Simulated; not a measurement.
**YPO4: field gradients at two levels of theory**

Cell: a COD entry, ions relaxed with PBE at fixed cell.

Space group I4_1/amd:1 (No. 141); a = 6.8620, c = 6.1740 Å.

| site | Wyckoff | site symmetry | x | y | z |
| --- | --- | --- | --- | --- | --- |
| Y | 4a | -4m2 | 0.0000 | 0.0000 | 0.0000 |
| P | 4b | -4m2 | 0.0000 | 0.0000 | 0.5000 |
| O | 16h | .m. | 0.0000 | 0.1760 | 0.3412 |

One atom of each set is listed; the run and its k-mesh use a cell of 12 atoms with edges of 5.75, 5.75, 5.75 Å.

First run. The numbers come from a DFT calculation (PBE, plane waves and PAW, scalar-relativistic, 420 eV cutoff, Γ-centred 5×5×5 k-points, Fermi–Dirac smearing 0.02 eV).

```csv
site,V_zz (10²¹ V/m²),η
Y,-0.51,0.00
P,-0.87,0.00
O,9.41,0.15
```

Second run. The same atoms and settings, except that spin–orbit coupling is included (fully relativistic PAW files).

Question: What does the second run give?

Answer: 

| site | V_zz | η | change of V_zz |
| --- | --- | --- | --- |
| Y | -0.51 | 0.00 | 0.00 |
| P | -0.87 | 0.00 | 0.00 |
| O | 9.41 | 0.15 | 0.00 |

No V_zz moves by more than 0.01.

The database positions were far from equilibrium, so the relaxed structure may not be the compound's real one.

Of two timed runs behind this (inputs of 12 atoms), the shorter took 36 s of wall time and the longer 84 s, on one thread of Arm Neoverse V2. Launch command: `dft run input.yaml --threads 1 --pin off --max-ram 2560MiB --backend cpu --events-out ev --progress --plain --runs-dir out`. The hosts were shared, so the times are rough. The program was a development build.
